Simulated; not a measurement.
## KCl (Fm-3m): r²SCAN against LDA and PBEsol

```xyz
2
Lattice="0.0000 3.1465 3.1465 3.1465 0.0000 3.1465 3.1465 3.1465 0.0000" Properties=species:S:1:pos:R:3 pbc="T T T"
K     0.0000    0.0000    0.0000
Cl    3.1465    3.1465    3.1465
```

This cell (31.15 Å³ an atom) was relaxed by PAW under r²SCAN, and each functional gets its own cell relaxed so. Quantity: harmonic phonons by finite displacements (no LO-TO term; negative means unstable), on a 2×2×2 q mesh.

Runs: (1) r²SCAN, all-electron LAPW, scalar-relativistic; k mesh 6×6×6, fixed occupations, basis error target 0.5 meV/atom. (2) LDA, all-electron LAPW, scalar-relativistic; k mesh 6×6×6, fixed occupations, basis error target 1 meV/atom. (3) PBEsol, all-electron LAPW, scalar-relativistic; k mesh 6×6×6, fixed occupations, basis error target 0.5 meV/atom.

Under r²SCAN: highest mode = 156 cm⁻¹, lowest at L = 105 cm⁻¹, lowest at X = 58.7 cm⁻¹, highest at Γ = 145 cm⁻¹.

Task: Which way does LDA move the volume, and by how much?

Result: a = 6.079 Å, 28.08 Å³ an atom: 9.9 % smaller.

Task: What does LDA give for these quantities?

Result: 

```json
{"quantity": "highest mode", "r²SCAN": "156 cm⁻¹", "LDA": "171 cm⁻¹", "change": "+9 %"}
{"quantity": "lowest at L", "r²SCAN": "105 cm⁻¹", "LDA": "116 cm⁻¹", "change": "+11 %"}
{"quantity": "lowest at X", "r²SCAN": "58.7 cm⁻¹", "LDA": "56.7 cm⁻¹", "change": "-3 %"}
{"quantity": "highest at Γ", "r²SCAN": "145 cm⁻¹", "LDA": "161 cm⁻¹", "change": "+11 %"}
```

Task: Which way does PBEsol move the volume, and by how much?

Result: a = 6.243 Å, 30.41 Å³ an atom: 2.4 % smaller.

Task: What does PBEsol give for these quantities?

Result: 

```csv
quantity,r²SCAN,PBEsol,change
highest mode,156 cm⁻¹,154 cm⁻¹,-2 %
lowest at L,105 cm⁻¹,100 cm⁻¹,-4 %
lowest at X,58.7 cm⁻¹,57.9 cm⁻¹,-1 %
highest at Γ,145 cm⁻¹,138 cm⁻¹,-4 %
```

Wall times, where recorded: LDA phonon run, 55 s on 2 threads of Arm Neoverse V2; PBEsol phonon run, 55 s on 2 threads of Arm Neoverse V2; r2SCAN phonon run, 2.6 min on one thread of Intel Xeon Platinum 8259CL (Skylake/Cascade Lake). Launch command of the longest: `dft run input.yaml --threads 1 --pin off --max-ram 3072MiB --backend cpu --events-out ev --progress --plain --runs-dir out`. Each time covers all that its run computed. The hosts were shared, so the times are rough. The program was a development build.
